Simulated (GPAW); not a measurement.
# CrAg2O2 in GPAW: reference runs

Reference runs on CrAg2O2: the cell as given.

All numbers are computed with GPAW 26.7.0; they aren't measurements. Logs are shortened: lines on timing, memory, paths and dates and some standing lists are left out, and cuts for length are marked. The log counts tension as positive stress, the text compression.

### 1 The cell of the first run

The cell holds a slab with vacuum, 5 atoms: a = 2.985 Å, b = 2.985 Å, c = 21.170 Å, α = 90.00°, β = 90.00°, γ = 120.00°.

### 2 Single point, PBE, collinear spin, ferromagnetic start (the (0 0 1) slab of CrAgO2, cut from the database cell, not relaxed)

File run.py:

```python
import numpy as np
from ase import Atoms
from ase.dft.bandgap import bandgap
from ase.io import write
from ase.units import Bohr
from gpaw import GPAW, PW
from gpaw.elf import elf_from_dft_calculation

atoms = Atoms(['Ag', 'O', 'Cr', 'O', 'Ag'],
              cell=[[2.9850018056, 0, 0.0],
                    [-1.4925009028, 2.585087394, 0.0],
                    [0.0, 0.0, 21.17]],
              scaled_positions=[[0.6666666667, 0.3333333333, 0.3542749173],
                                [0.6666666667, 0.3333333333, 0.4521147378],
                                [0.0, 0.0, 0.5],
                                [0.3333333333, 0.6666666667, 0.5478852622],
                                [0.3333333333, 0.6666666667, 0.6457250827]],
              pbc=True)
atoms.set_initial_magnetic_moments([0.0, 0.0, 3.0, 0.0, 0.0])
atoms.pbc = (True, True, False)

calc = GPAW(mode=PW(600),
            xc='PBE',
            kpts={'size': (10, 10, 1), 'gamma': True},
            occupations={'name': 'fermi-dirac', 'width': 0.05},
            nbands=46,
            convergence={'density': 1e-05, 'energy': 1e-05},
            maxiter=150,
            poissonsolver={'dipolelayer': 'xy'},
            txt='gpaw.txt')
atoms.calc = calc
energy = atoms.get_potential_energy()
forces = atoms.get_forces()
calc.write('gs.gpw')
write('result.traj', atoms)
print(f'Energy: {energy:.6f} eV')
print('Forces (eV/A):')
print(forces.round(4))
print('Moments:', calc.get_magnetic_moments().round(3))
print('Fermi level:', round(calc.get_fermi_level(), 4), 'eV')
print(f'Gap: {bandgap(calc)[0]:.4f} eV, direct: {bandgap(calc, direct=True)[0]:.4f} eV')

v = calc.get_electrostatic_potential().mean(axis=(0, 1))
z = np.arange(len(v)) * atoms.cell[2, 2] / len(v)
ef = calc.get_fermi_level()
np.savetxt('planar.dat', np.c_[z, v], fmt='%.4f')
below, above = np.interp([1.5, atoms.cell[2, 2] - 1.5], z, v) - ef
print(f'Work functions: bottom {below:.4f} eV, top {above:.4f} eV')
print('Dipole moment:', *calc.get_dipole_moment().round(5), 'e A')

# fields on the real-space grid
write('density.cube', atoms, data=calc.get_pseudo_density() * Bohr**3)
write('potential.cube', atoms, data=calc.get_electrostatic_potential())
write('spin.cube', atoms, data=(calc.get_pseudo_density(spin=0) - calc.get_pseudo_density(spin=1)) * Bohr**3)
write('elf.cube', atoms, data=elf_from_dft_calculation(calc).data)
```

Potentials or basis: GPAW PAW data sets (gpaw-data 1.2.1), pw.

Command:

```
$ OMP_NUM_THREADS=1 python run.py
```

gpaw.txt:

```text
__  _  _
 | _ |_)|_||  |
 |__||  | ||/\| - 26.7.0

Input parameters:
  mode=PW(ecut=600.0),
  convergence={'density': 1e-05, 'energy': 1e-05},
  kpts=MonkhorstPack(size=(10, 10, 1), gamma=True),
  maxiter=150,
  nbands=46,
  occupations=Occupations(name='fermi-dirac', width=0.05),
  poissonsolver=PoissonSolver(dipolelayer='xy'),
  xc=XC(name='PBE')

Diagonalizing LCAO Hamiltonian
Converting LCAO to pw mode

        Ag

        O

       Cr  O

           Ag

Atoms  # Å, Bohr magnetons
|   | symbol |         x |        y |         z |    initial magnetic moments |
|---|--------|-----------|----------|-----------|-----------------------------|
| 0 |     Ag |  1.492501 | 0.861696 |  7.500000 | ( 0.0000,  0.0000,  0.0000) |
| 1 |      O |  1.492501 | 0.861696 |  9.571269 | ( 0.0000,  0.0000,  0.0000) |
| 2 |     Cr |  0.000000 | 0.000000 | 10.585000 | ( 0.0000,  0.0000,  3.0000) |
| 3 |      O | -0.000000 | 1.723392 | 11.598731 | ( 0.0000,  0.0000,  0.0000) |
| 4 |     Ag | -0.000000 | 1.723392 | 13.670000 | ( 0.0000,  0.0000,  0.0000) |

Unit cell  # Å
| periodic |         x |        y |         z |   lengths |     angles |
|----------|-----------|----------|-----------|-----------|------------|
|      yes |  2.985002 | 0.000000 |  0.000000 |  2.985002 |  90.000000 |
|      yes | -1.492501 | 2.585087 |  0.000000 |  2.985002 |  90.000000 |
|       no |  0.000000 | 0.000000 | 21.170000 | 21.170000 | 120.000000 |

Number of symmetries: 12
Symmetry operations  # r_c * U_cc + t_c -> r_c
|    | kind |            matrix            |
|----|------|------------------------------|
|  0 |  σ   |  1, 1, 0,  0,-1, 0,  0, 0, 1 |
|  1 |  S6  |  1, 1, 0, -1, 0, 0,  0, 0,-1 |
|  2 |  E   |  1, 0, 0,  0, 1, 0,  0, 0, 1 |
|  3 |  C2  |  1, 0, 0, -1,-1, 0,  0, 0,-1 |
|  4 |  C2  |  0, 1, 0,  1, 0, 0,  0, 0,-1 |
|  5 |  C3  |  0, 1, 0, -1,-1, 0,  0, 0, 1 |
|  6 |  S6  |  0,-1, 0,  1, 1, 0,  0, 0,-1 |
|  7 |  σ   |  0,-1, 0, -1, 0, 0,  0, 0, 1 |
|  8 |  σ   | -1, 0, 0,  1, 1, 0,  0, 0, 1 |
|  9 |  i   | -1, 0, 0,  0,-1, 0,  0, 0,-1 |
| 10 |  C3  | -1,-1, 0,  1, 0, 0,  0, 0, 1 |
| 11 |  C2  | -1,-1, 0,  0, 1, 0,  0, 0,-1 |

BZ-sampling:
  Number of BZ points: 100
  Number of IBZ points: 14

  Monkhorst-Pack size: [10, 10, 1]
  Monkhorst-Pack shift: [0.05, 0.05, 0.0]

K-points  # in reciprocal-cell coordinates
|     |                                coordinates |     weight |
|-----|--------------------------------------------|------------|
|   0 | (  0.00000000,   0.00000000,   0.00000000) | 0.01000000 |
|   1 | (  0.10000000,   0.00000000,   0.00000000) | 0.06000000 |
|   2 | (  0.20000000,  -0.10000000,   0.00000000) | 0.06000000 |
|   3 | (  0.20000000,   0.00000000,   0.00000000) | 0.06000000 |
|   4 | (  0.30000000,  -0.10000000,   0.00000000) | 0.12000000 |
|   5 | (  0.30000000,   0.00000000,   0.00000000) | 0.06000000 |
|   6 | (  0.40000000,  -0.20000000,   0.00000000) | 0.06000000 |
[... 85 lines left out ...]
      filter: 2.14  # [Å]
      core: 3.04  # [Å]
    projectors
    | kind |    occ | energy [eV] | rcut [Å] |
    |------|--------|-------------|----------|
    |   4s |  1.000 |      -4.007 |    1.164 |
    |   4p |  0.000 |      -0.989 |    1.217 |
    |   3d |  5.000 |      -2.913 |    1.111 |
    |    s |        |      23.205 |    1.164 |
    |    p |        |      26.223 |    1.217 |
    |    d |        |      24.299 |    1.111 |

    Using partial waves for Cr as LCAO basis

Reference energy: -321859.734759  # eV

eigensolver:
  PPCG
  Converge bands: occupied
  niter=2

density mixing:
  MSR1-Mixer
  Pratt-step length: 0.05
  Maximum mixing coefficient: 0.75
  Old densities: 10
  SVD Regularization: 0.005
  Good broyden scale: 1.0
  Trust region scale: 1.0
  Backstep threshold: 4.0
  History deletion threshold: 6.0
  Fourier metric: weight=20.0, sigma=0.015

occupation numbers:
  Fermi-Dirac:
    width: 0.0500  # eV

<gpaw.new.pw.poisson.DipoleLayerPWPoissonSolver object>
xc functional:
  name: PBE with 2 nearest neighbor stencil
[... 6 lines left out ...]

SCF iterations
|iter     | |      energy | eigst |  dens |  magmom |
|---------|-|-------------|-------|-------|---------|
|iter:   1| |  -34.162895 | +0.04 |       |  +2.9824|
|iter:   2| |  -31.134603 | -1.29 | -0.83 |  +2.9442|
|iter:   3| |  -30.115056 | -2.36 | -0.95 |  +2.9101|
|iter:   4| |  -29.296378 | -2.16 | -1.09 |  +2.8742|
|iter:   5| |  -29.036293 | -2.16 | -1.22 |  +2.8310|
|iter:   6| |  -29.037320 | -3.15 | -1.36 |  +2.7849|
|iter:   7| |  -29.113255 | -2.84 | -1.44 |  +2.6909|
|iter:   8| |  -29.201444 | -3.31 | -1.59 |  +2.5687|
|iter:   9| |  -29.218537 | -3.01 | -1.78 |  +2.4453|
|iter:  10| |  -29.219787 | -4.28 | -2.18 |  +2.4481|
|iter:  11| |  -29.225045 | -3.83 | -2.25 |  +2.4777|
|iter:  12| |  -29.226565 | -4.72 | -2.49 |  +2.5420|
|iter:  13| |  -29.226607 | -5.46 | -3.02 |  +2.5564|
|iter:  14| |  -29.226662c| -5.92 | -3.41 |  +2.5581|
|iter:  15| |  -29.226648c| -6.45 | -3.59 |  +2.5602|
|iter:  16| |  -29.226647c| -7.18 | -4.18 |  +2.5600|
|iter:  17| |  -29.226648c| -7.86c| -4.46 |  +2.5599|
|iter:  18| |  -29.226647c| -7.71c| -4.72 |  +2.5597|
|iter:  19| |  -29.226647c| -8.58c| -5.37c|  +2.5597|

Converged in 19 steps
Energy contributions relative to reference atoms: (reference = -321859.734759)

Energy contributions:
  Kinetic:           6.335754
  Coulomb:         -14.519392
  Zero:              0.724363
  External:          0.000000
  Xc:              -21.762448
  Entropy:          -0.009850
  Spinorbit:         0.000000
  ----------------------------
  Free energy:     -29.231572
  Extrapolated:    -29.226647

dipole moment: (-3.667765, -6.352756, 0.000125)  # |e|*Ang

Total magnetic moment: (0.000000, 0.000000, 2.559673)

Local magnetic moments
|        x |        y |         z |
|----------|----------|-----------|
| 0.000000 | 0.000000 | -0.024076 |  # Ag   0
| 0.000000 | 0.000000 | -0.038048 |  # O    1
| 0.000000 | 0.000000 |  2.577692 |  # Cr   2
| 0.000000 | 0.000000 | -0.038048 |  # O    3
| 0.000000 | 0.000000 | -0.024076 |  # Ag   4

Fermi level: -0.137
Eigenvalues  # (at kpt = [0.000, 0.000, 0.000])
| band index |      eig [eV] | occ [0-1] |      eig [eV] | occ [0-1] |
|------------|---------------|-----------|---------------|-----------|
|          0 |       -54.842 |     1.000 |       -54.855 |     1.000 |
|        ... |               |           |               |           |
|         19 |        -3.531 |     1.000 |        -3.567 |     1.000 |
|         20 |        -3.018 |     1.000 |        -2.972 |     1.000 |
|         21 |        -3.018 |     1.000 |        -2.972 |     1.000 |
|         22 |        -2.081 |     1.000 |        -2.137 |     1.000 |
|         23 |        -2.081 |     1.000 |        -2.137 |     1.000 |
|         24 |        -1.914 |     1.000 |        -1.621 |     1.000 |
[... 8 lines left out ...]
|         33 |         4.794 |     0.000 |         4.796 |     0.000 |
|         34 |         5.581 |     0.000 |         5.570 |     0.000 |
|        ... |               |           |               |           |
|         45 |        16.541 |     0.000 |        16.607 |     0.000 |

No gap
No difference between direct/indirect transitions
vacuum-level: 4.943  # V
Workfunctions: 5.080, 5.080 eV (top, bottom)

Forces  # eV/Ang
|        x |        y |        z |
|----------|----------|----------|
| -0.00000 | -0.00000 | -1.66058 |  # Ag   0
|  0.00000 |  0.00000 |  1.65267 |  # O    1
|  0.00000 |  0.00000 |  0.00000 |  # Cr   2
| -0.00000 |  0.00000 | -1.65267 |  # O    3
|  0.00000 |  0.00000 |  1.66058 |  # Ag   4

# Writing to gs.gpw (mode='')
```

planar.dat:

```text
0.0000 4.9426
0.0882 4.9425
0.1764 4.9425
0.2646 4.9425
0.3528 4.9425
0.4410 4.9425
[... 232 lines left out ...]
20.9936 4.9425
21.0818 4.9425
```

Wall time 2.6 min (1 thread of Intel Xeon Platinum 8559C (Emerald Rapids), shared host); peak memory 0.36 GiB.

What came out:

```
Free energy                     : -29.2316 eV
Largest force                   : 1.661 eV/Å
Band gap on the k mesh          : none (metal or under the smearing width)
Net moment                      : 2.56 μB per cell
Site moments                    : Ag -0.02; O -0.04; Cr +2.58 μB
Dipole across the slab          : 0.00 e·Å
Work function of the upper face : 5.08 eV
Work function of the lower face : 5.08 eV
```

Forces in eV/Å, atoms in the order of the input:
```
Ag   0.000  0.000 -1.661
O    0.000  0.000  1.653
Cr   0.000  0.000  0.000
O    0.000  0.000 -1.653
Ag   0.000  0.000  1.661
```

Caveat: these data sets are soft for forces on short bonds; semilocal functionals often make such compounds metallic where correlation or magnetic order opens a gap, which also shifts bond lengths; only a ferromagnetic start was run, and an antiferromagnetic order may lie lower in energy.
